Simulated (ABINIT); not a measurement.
A run of ABINIT 10.8.3 (patched build) is set up as follows.

File run.abi:

```
# Pseudopotentials
pp_dirpath "./"
pseudos "Zr.upf, Ti.upf, N.upf"

# Structure
acell 5.4312439082 5.4312439082 5.4312439082 Angstrom
rprim
     0.2897885182     0.1673094790     0.9423535180
    -0.2897885182     0.1673094790     0.9423535180
     0.0000000000    -0.3346189580     0.9423535180
ntypat 3
znucl 40 22 7
natom 4
typat 1 2 3 3
xred
     0.5000000000     0.5000000000     0.5000000000
     0.0000000000     0.0000000000     0.0000000000
     0.2563260000     0.2563260000     0.2563260000
     0.7436740000     0.7436740000     0.7436740000

# Plane-wave basis
ecut 42.0

# k points
kptopt 1
ngkpt 10 10 10
nshiftk 1
shiftk 0.0 0.0 0.0

# Exchange and correlation
ixc -116133

# Bands and occupations
nband 21
occopt 3
tsmear 0.00183747

# SCF cycle
nstep 100
tolvrs 1.0e-10

# Output
iomode 3
prtwf 0
prteig 0
prtebands 0
enunit 2
prtden 1
prtvha 1
prtvclmb 1
prtpot 1
prtelf 1
```

Potentials or basis: PseudoDojo NC SR PBEsol v0.4.1 standard.

Run with:

```bash
$ mpirun --bind-to none -np 4 abinit run.abi > log 2>&1
```

Q: Predict the band gap on the k mesh.

A: None (metal or under the smearing width).

Q: Estimate the largest force.

A: 0.177 eV/Å.

Q: Estimate the pressure.

A: -10.2 GPa.

Forces in eV/Å, atoms in the order of the input:
```
Zr   0.000  0.000  0.000
Ti   0.000  0.000  0.000
N    0.000  0.000 -0.177
N    0.000  0.000  0.177
```

Cost: the PBEsol single point behind this (4 atoms in its input) took 3.9 min on 4 MPI ranks of Intel Xeon 6975P-C (Granite Rapids). The host was shared with other jobs.
